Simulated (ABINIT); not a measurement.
# TiRh (P4/mmm) in ABINIT: a series of runs

The runs below take TiRh through single point, with PBE.

Everything below comes from runs of ABINIT 10.8.3 (patched build). Logs are shortened: lines on timing, memory, paths and dates and some standing lists are left out, and cuts for length are marked. The log counts tension as positive stress, the text compression.

## 1. Starting point

It takes space group P4/mmm (No. 123, tetragonal). Conventional cell: a = 2.988 Å, b = 2.988 Å, c = 3.350 Å, α = 90.00°, β = 90.00°, γ = 90.00°. Around Rh (site symmetry 4/mmm) lie 8 Ti at 2.70 Å and 4 Rh at 2.99 Å. Ti (site symmetry 4/mmm) is surrounded by 8 Rh at 2.70 Å and 4 Ti at 2.99 Å.

## 2. Single point, PBE

Input file run.abi:

```
# Pseudopotentials
pp_dirpath "./"
pseudos "Rh.upf, Ti.upf"

# Structure
acell 3*1.0
rprim
     5.6465016604     0.0000000000     0.0000000000
     0.0000000000     5.6465016604     0.0000000000
     0.0000000000     0.0000000000     6.3305825175
ntypat 2
znucl 45 22
natom 2
typat 1 2
xred
     0.0000000000     0.0000000000     0.0000000000
     0.5000000000     0.5000000000     0.5000000000

# Plane-wave basis
ecut 1251.723767 eV

# k points
kptopt 1
ngkpt 9 9 8
nshiftk 1
shiftk 0.0 0.0 0.0

# Exchange and correlation
ixc 11

# Bands and occupations
nband 19
occopt 3
tsmear 0.05 eV

# SCF cycle
nstep 100
tolvrs 1.0e-10

# Output
iomode 3
prtwf 0
prtden 0
prteig 0
prtebands 0
enunit 1
```

Potentials or basis: unnamed-code NC PBE.

Started as:

```console
> abinit run.abi > log 2>&1
```

run.abo:

```text
[... set-up lines left out ...]
 ETOT  1  -176.50244772298    -1.765E+02 3.790E-01 6.362E+02
 ETOT  2  -175.78051067608     7.219E-01 1.105E-01 5.502E+03
 ETOT  3  -176.76338146601    -9.829E-01 1.149E-01 5.292E+01
 ETOT  4  -176.77732248781    -1.394E-02 4.620E-02 1.985E+01
 ETOT  5  -176.78089200883    -3.570E-03 1.481E-02 9.773E-01
 ETOT  6  -176.78109747326    -2.055E-04 1.382E-02 6.361E-03
 ETOT  7  -176.78110524873    -7.775E-06 4.928E-03 1.912E-04
 ETOT  8  -176.78110683349    -1.585E-06 2.874E-03 1.034E-04
 ETOT  9  -176.78110728528    -4.518E-07 3.578E-03 4.083E-05
 ETOT 10  -176.78110742443    -1.392E-07 1.816E-03 8.983E-06
 ETOT 11  -176.78110747085    -4.642E-08 2.903E-03 3.649E-07
 ETOT 12  -176.78110748597    -1.512E-08 1.148E-03 3.735E-07
 ETOT 13  -176.78110749140    -5.430E-09 3.072E-03 4.669E-08
 ETOT 14  -176.78110749327    -1.877E-09 9.536E-04 3.333E-08
 ETOT 15  -176.78110749394    -6.699E-10 2.828E-03 6.225E-09
 ETOT 16  -176.78110749418    -2.323E-10 7.868E-04 9.964E-09
 ETOT 17  -176.78110749426    -8.535E-11 2.300E-03 2.754E-09
 ETOT 18  -176.78110749429    -3.035E-11 6.095E-04 1.108E-09
 ETOT 19  -176.78110749430    -1.251E-11 1.693E-03 6.264E-10
 ETOT 20  -176.78110749430     1.165E-12 4.305E-04 1.026E-09
 ETOT 21  -176.78110749430    -9.663E-13 1.154E-03 1.938E-11

 At SCF step   21       vres2   =  1.94E-11 < tolvrs=  1.00E-10 =>converged.

 Cartesian components of stress tensor (hartree/bohr^3)
  sigma(1 1)=  1.28002232E-05  sigma(3 2)=  0.00000000E+00
  sigma(2 2)=  1.28002232E-05  sigma(3 1)=  0.00000000E+00
  sigma(3 3)= -8.10264616E-05  sigma(2 1)=  0.00000000E+00

--- !ResultsGS
iteration_state: {dtset: 1, }
comment   : Summary of ground state results
lattice_vectors:
- [  5.6465017,   0.0000000,   0.0000000, ]
- [  0.0000000,   5.6465017,   0.0000000, ]
- [  0.0000000,   0.0000000,   6.3305825, ]
lattice_lengths: [   5.64650,    5.64650,    6.33058, ]
lattice_angles: [ 90.000,  90.000,  90.000, ] # degrees, (23, 13, 12)
lattice_volume:   2.0183784E+02
convergence: {deltae: -9.663E-13, res2:  1.938E-11, residm:  1.154E-03, diffor: null, }
etotal    :  -1.76781107E+02
entropy   :   0.00000000E+00
fermie    :   5.34736875E-01
cartesian_stress_tensor: # hartree/bohr^3
- [  1.28002232E-05,   0.00000000E+00,   0.00000000E+00, ]
- [  0.00000000E+00,   1.28002232E-05,   0.00000000E+00, ]
- [  0.00000000E+00,   0.00000000E+00,  -8.10264616E-05, ]
pressure_GPa:   5.4356E-01
xred      :
- [  0.0000E+00,   0.0000E+00,   0.0000E+00, Rh]
- [  5.0000E-01,   5.0000E-01,   5.0000E-01, Ti]
cartesian_forces: # hartree/bohr
- [ -0.00000000E+00,  -0.00000000E+00,  -0.00000000E+00, ]
- [ -0.00000000E+00,  -0.00000000E+00,  -0.00000000E+00, ]
force_length_stats: {min:   0.00000000E+00, max:   0.00000000E+00, mean:   0.00000000E+00, }
...

 Integrated electronic density in atomic spheres:
 ------------------------------------------------
 Atom  Sphere_radius  Integrated_density
    1        2.00000         14.10329618
    2        2.00000          9.47516469
================================================================================

 ----iterations are completed or convergence reached----

 Mean square residual over all n,k,spin=   24.402E-07; max=  11.541E-04
 reduced coordinates (array xred) for    2 atoms
       0.000000000000      0.000000000000      0.000000000000
       0.500000000000      0.500000000000      0.500000000000
 rms dE/dt=  0.0000E+00; max dE/dt=  0.0000E+00; dE/dt below (all hartree)
    1       0.000000000000      0.000000000000      0.000000000000
    2       0.000000000000      0.000000000000      0.000000000000

 cartesian coordinates (angstrom) at end:
    1      0.00000000000000     0.00000000000000     0.00000000000000
    2      1.49399999899127     1.49399999899127     1.67499999886463

 cartesian forces (hartree/bohr) at end:
    1     -0.00000000000000    -0.00000000000000    -0.00000000000000
    2     -0.00000000000000    -0.00000000000000    -0.00000000000000
 frms,max,avg= 0.0000000E+00 0.0000000E+00   0.000E+00  0.000E+00  0.000E+00 h/b

 cartesian forces (eV/Angstrom) at end:
    1     -0.00000000000000    -0.00000000000000    -0.00000000000000
    2     -0.00000000000000    -0.00000000000000    -0.00000000000000
 frms,max,avg= 0.0000000E+00 0.0000000E+00   0.000E+00  0.000E+00  0.000E+00 e/A
 length scales=  1.000000000000  1.000000000000  1.000000000000 bohr
              =  0.529177210544  0.529177210544  0.529177210544 angstroms
 Fermi (or HOMO) energy (eV) =  14.55093   Average Vxc (eV)= -13.06403
 Eigenvalues (   eV  ) for nkpt=  75  k points:
 kpt#   1, nband= 19, wtk=  0.00154, kpt=  0.0000  0.0000  0.0000 (reduced coord)
 -64.28341  -42.90868  -32.14934  -32.12879  -32.12879  -19.10738  -19.01298  -19.01298
   7.14131    9.37770    9.49547   12.12663   12.12663   12.79173   14.87668   15.77916
  17.06943   17.17367   17.17367
 prteigrs : prtvol=0 or 1, do not print more k-points.

--- !EnergyTerms
iteration_state     : {dtset: 1, }
comment             : Components of total free energy in Hartree
kinetic             :  6.25085941364897E+01
hartree             :  3.25899483865659E+01
xc                  : -2.76813859257638E+01
Ewald energy        : -1.32567252724471E+02
psp_core            :  4.30790879713516E+00
local_psp           : -1.27901311992662E+02
non_local_psp       :  1.19631580268949E+01
internal            : -1.76780341295811E+02
'-kT*entropy'       : -7.66198493570270E-04
total_energy        : -1.76781107494305E+02
total_energy_eV     : -4.81045899701981E+03
band_energy         : -1.37250931688896E+01
...

 Cartesian components of stress tensor (hartree/bohr^3)
  sigma(1 1)=  1.28002232E-05  sigma(3 2)=  0.00000000E+00
  sigma(2 2)=  1.28002232E-05  sigma(3 1)=  0.00000000E+00
  sigma(3 3)= -8.10264616E-05  sigma(2 1)=  0.00000000E+00

-Cartesian components of stress tensor (GPa)         [Pressure=  5.4356E-01 GPa]
- sigma(1 1)=  3.76595569E-01  sigma(3 2)=  0.00000000E+00
- sigma(2 2)=  3.76595569E-01  sigma(3 1)=  0.00000000E+00
- sigma(3 3)= -2.38388080E+00  sigma(2 1)=  0.00000000E+00

== END DATASET(S) ==============================================================
================================================================================

 -outvars: echo values of variables after computation  --------
            acell      1.0000000000E+00  1.0000000000E+00  1.0000000000E+00 Bohr
           etotal     -1.7678110749E+02
            fcart     -0.0000000000E+00 -0.0000000000E+00 -0.0000000000E+00
                      -0.0000000000E+00 -0.0000000000E+00 -0.0000000000E+00
            rprim      5.6465016604E+00  0.0000000000E+00  0.0000000000E+00
                       0.0000000000E+00  5.6465016604E+00  0.0000000000E+00
                       0.0000000000E+00  0.0000000000E+00  6.3305825175E+00
           strten      1.2800223217E-05  1.2800223217E-05 -8.1026461590E-05
                       0.0000000000E+00  0.0000000000E+00  0.0000000000E+00
           xangst      0.0000000000E+00  0.0000000000E+00  0.0000000000E+00
                       1.4939999990E+00  1.4939999990E+00  1.6749999989E+00
             xred      0.0000000000E+00  0.0000000000E+00  0.0000000000E+00
                       5.0000000000E-01  5.0000000000E-01  5.0000000000E-01
 Calculation completed.
```

Run time: 3.8 min. Hardware: 1 thread of Arm Neoverse V1, shared host; peak memory 0.13 GiB.

Results:

- Free energy: -4810.4590 eV
- Pressure: 0.5 GPa
- Band gap on the k mesh: none (metal or under the smearing width)
- Valence electrons inside the program's atomic spheres: Rh 14.10; Ti 9.48

Levels at points of the mesh, in eV from the Fermi level:
| k point | band 10 | band 11 | band 12 | band 13 | band 14 | band 15 | band 16 | band 17 | band 18 | band 19 |
| --- | --- | --- | --- | --- | --- | --- | --- | --- | --- | --- |
| (0.00, 0.00, 0.00) | -5.17 | -5.06 | -2.42 | -2.42 | -1.76 | 0.33 | 1.23 | 2.52 | 2.62 | 2.62 |
| (0.00, 0.00, 0.50) | -4.12 | -3.83 | -2.25 | -2.25 | -1.36 | -1.24 | -0.43 | 0.77 | 0.77 | 1.98 |

## 3. Single point, PBE

run.abi, as its differences from that of step 2:

```diff
@@ -2,3 +2,3 @@
 pp_dirpath "./"
-pseudos "Rh.upf, Ti.upf"
+pseudos "45_Rh_17_1.9_2.4_pbe_n_v1.0.psp8, 22_Ti_12_2.0_2.8_pbe_n_v1.0.psp8"
 
@@ -19,3 +19,3 @@
 # Plane-wave basis
-ecut 1251.723767 eV
+ecut 816.341587 eV
```

Potentials or basis: SPMS NC PBE v1.0.

Started as:

```console
> abinit run.abi > log 2>&1
```

Run time: 74 s. Hardware: 1 thread of Arm Neoverse V1, shared host; peak memory 0.09 GiB.

The run converged. Its results:

```yaml
Free_energy: -4765.8886 eV
Pressure: 0.8 GPa
Band_gap_on_the_k_mesh: none (metal or under the smearing width)
Valence_electrons_inside_the_program's_atomic_spheres: Rh 14.11; Ti 9.47
```

Stress tensor (GPa, compression positive):
```
-0.16  0.00  0.00
 0.00 -0.16  0.00
 0.00  0.00  2.63
```

Levels at points of the mesh, in eV from the Fermi level:
```csv
k point,band 11,band 12,band 13,band 14,band 15,band 16,band 17,band 18
"(0.00, 0.00, 0.00)",-5.06,-2.42,-2.42,-1.77,0.33,1.23,2.52,2.63
"(0.00, 0.00, 0.50)",-3.84,-2.25,-2.25,-1.36,-1.24,-0.43,0.78,0.78
```

## 4. Single point, PBE

run.abi, as its differences from that of step 3:

```diff
@@ -2,3 +2,3 @@
 pp_dirpath "./"
-pseudos "45_Rh_17_1.9_2.4_pbe_n_v1.0.psp8, 22_Ti_12_2.0_2.8_pbe_n_v1.0.psp8"
+pseudos "Rh.GGA_PBE-JTH.xml, Ti.GGA_PBE-JTH.xml"
 
@@ -19,3 +19,5 @@
 # Plane-wave basis
-ecut 816.341587 eV
+ecut 435.382180 eV
+pawecutdg 32.0
+pawxcdev 0
 
@@ -37,3 +39,3 @@
 nstep 100
-tolvrs 1.0e-10
+tolvrs 1.0e-9
```

Potentials or basis: JTH PAW PBE v2.0.

Started as:

```console
> abinit run.abi > log 2>&1
```

Wall time 56 s (1 thread of Arm Neoverse V1, shared host); peak memory 0.11 GiB.

It converged, with:

```
Free energy                                           : -4629.3151 eV
Pressure                                              : 0.6 GPa
Band gap on the k mesh                                : none (metal or under the smearing width)
Valence electrons inside the program's atomic spheres : Rh 14.94; Ti 10.16
```

Stress tensor (GPa, compression positive):
```
-0.32  0.00  0.00
 0.00 -0.32  0.00
 0.00  0.00  2.44
```

Levels at points of the mesh, in eV from the Fermi level:
```csv
k point,band 10,band 11,band 12,band 13,band 14,band 15,band 16,band 17,band 18,band 19
"(0.00, 0.00, 0.00)",-5.17,-5.05,-2.42,-2.42,-1.76,0.33,1.23,2.52,2.62,2.62
"(0.00, 0.00, 0.50)",-4.12,-3.83,-2.24,-2.24,-1.36,-1.25,-0.43,0.77,0.77,1.89
```

## 5. Overview

```csv
potentials or basis,cutoff (eV),fine-grid cutoff,gap on the mesh (eV),pressure (GPa)
unnamed-code NC PBE,1252,-,none,0.5
SPMS NC PBE v1.0,816,-,none,0.8
JTH PAW PBE v2.0,435,870.764 eV,none,0.6
```

Alike in all rows: task single point; level PBE; no spin polarisation; cell as given; k mesh 9 × 9 × 8; smearing fermi-dirac 0.05 eV.

Total energies depend on the potentials used, so only differences within one code and one set of settings carry meaning.
